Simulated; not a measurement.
# TiFeO3: single run

Launch command:

```bash
dft run input.yaml --threads 1 --pin off --max-ram 2560MiB --backend cpu --events-out ev --progress --plain --runs-dir out
```

input.yaml:

```yaml
crystal:
  lattice:
    - [2.54675127, 1.47036958, 4.70198728]
    - [-2.54675127, 1.47036958, 4.70198728]
    - [0.0, -2.94073917, 4.70198728]
  atoms:
    - { symbol: Fe, position: [0.35543, 0.35543, 0.35543] }
    - { symbol: Fe, position: [0.64457, 0.64457, 0.64457] }
    - { symbol: Ti, position: [0.14643, 0.14643, 0.14643] }
    - { symbol: Ti, position: [0.85357, 0.85357, 0.85357] }
    - { symbol: O, position: [0.56215, 0.95132, 0.22147] }
    - { symbol: O, position: [0.22147, 0.56215, 0.95132] }
    - { symbol: O, position: [0.95132, 0.22147, 0.56215] }
    - { symbol: O, position: [0.43785, 0.04868, 0.77853] }
    - { symbol: O, position: [0.77853, 0.43785, 0.04868] }
    - { symbol: O, position: [0.04868, 0.77853, 0.43785] }
  symmetry: { tolerance: 0.0003 }
kpoints:
  mp_grid: { grid: [4, 4, 4], shift: [0, 0, 0] }
magnetization:
  spin_polarized: false
scf:
  occupations: { method: fermi_dirac, width: 0.0321 }
  max_iter: 1
hamiltonian:
  pseudopotentials: { kind: paw }
  xc: r2scan
basis:
  ecutwfc: 500
output:
  forces: true
  stress: true
  eigenvalues: true
```

Origin of the cell: a database entry, scaled a little.

Output (shortened):

```
Warning: crystal.lattice misses the space group found at crystal.symmetry.tolerance 3.0e-4 in a digit that the deck types, which is why this is a warning: making the lattice exact moves one o […]
Pseudopotentials: kind: paw
Pseudopotential: Fe, paw, valence charge 16, recommended cutoff 500 eV (meta_gga), Fe.paw
Pseudopotential: Ti, paw, valence charge 12, recommended cutoff 500 eV (meta_gga), Ti.paw
Pseudopotential: O, paw, valence charge 6, recommended cutoff 500 eV (meta_gga), O.paw
Functional definition: r2SCAN
  exchange = r2scan_x(k0 = k0, k1 = k1, a1 = a1)
  correlation = r2scan_c
Crystal: 10 atoms, lattice volume = 105.644 Å³
Basis set: ecut = 500 eV, 2669 PW (Γ), exchange–correlation on 180×180×180 points (64 copies of the dense FFT grid, shifted against one another)
Bands: 56, of which v1, the nominal top of the filled ones, is band 46 counted from 1 (45 counted from 0)
[… 12 lines left out …]
Initial density: superposition of atomic densities (neutral atoms: chi_scale 0, normalization atom), corrected by the library's trained network
Functional: x = r2scan, c = r2scan; τ floored in thin density (d = 2e-4 eV/Å³)
SCF iter   1: F=—  HF=-17397.955907 eV  Δρ=3.94e-2  dr2=1.53e0  dr2_τ=7.09e-1
Error: did not converge after 1 iterations: dr2 = 1.53e0 (threshold 1.00e-7), under the density mixer `msr1`, which `scf.mixing.algorithm: auto` chose by the deck's other keys (type `scf.mixing.algorithm: msr1` to keep it); […]
```

Problem. What went wrong?

Solution. It holds too few SCF iterations: `scf.max_iter` typed as 1. The run did not converge.

Time: 4.9 s on 1 thread of Arm Neoverse V1 (shared host), peak memory 0.66 GiB, from the program's own first density.
